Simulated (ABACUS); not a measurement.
NbRu:

```
CELL_PARAMETERS angstrom
2.32893 -1.63712 0.00000
2.32893 1.63712 0.00000
-0.01449 0.00000 4.23709
ATOMIC_POSITIONS crystal
Ru 0.50000 0.50000 0.50000
Nb 0.00000 0.00000 0.00000
```

The cell comes from a database or a generator and needn't be the stable form of this composition.

- Program: ABACUS 3.10.1
- Task: single point
- Functional: PBEsol
- Potentials or basis: PseudoDojo NC SR 0.4.1 PBEsol standard
- Cutoff: 1143 eV
- Density cutoff: 4572 eV
- Basis: plane waves
- k mesh: 10 × 10 × 6
- Occupations: fermi-dirac, width 0.05 eV
- Spin: no spin polarisation

On this cell: pressure -10.0 GPa; largest force under 0.003 eV/Å; band gap on the k mesh none (metal or under the smearing width).

The same run follows on a disturbed copy (atoms moved at random, drawn with an rms of 0.05 Å):

```
Ru Nb
1.0
     2.32893   -1.63712    0.00000
     2.32893    1.63712    0.00000
    -0.01449    0.00000    4.23709
Ru Nb
1 1
Cartesian
  2.3649 0.0060 2.1516
  -0.0015 -0.0192 0.0467
```

Question: What changes?

Answer: The energy (extrapolated to zero smearing) moves by +2.4 meV/atom; pressure -9.9 GPa; largest force 0.192 eV/Å; band gap on the k mesh none (metal or under the smearing width).

Forces in eV/Å, atoms in the order of the input:
```
Ru  -0.128 -0.085  0.115
Nb   0.128  0.085 -0.115
```

Stress tensor (GPa, compression positive):
```
-10.23  -0.02   0.18
 -0.02  -9.59  -0.03
  0.18  -0.03  -9.97
```

Time and hardware: of two timed runs behind this (PBEsol single point; inputs of 2 atoms), the shorter needed 26 s of wall time and the longer 42 s, on 4 MPI ranks of AMD EPYC 7R43 (Zen 3). Launch command: `OMP_NUM_THREADS=1 mpirun -np 4 abacus > log`. The hosts were shared with other jobs.
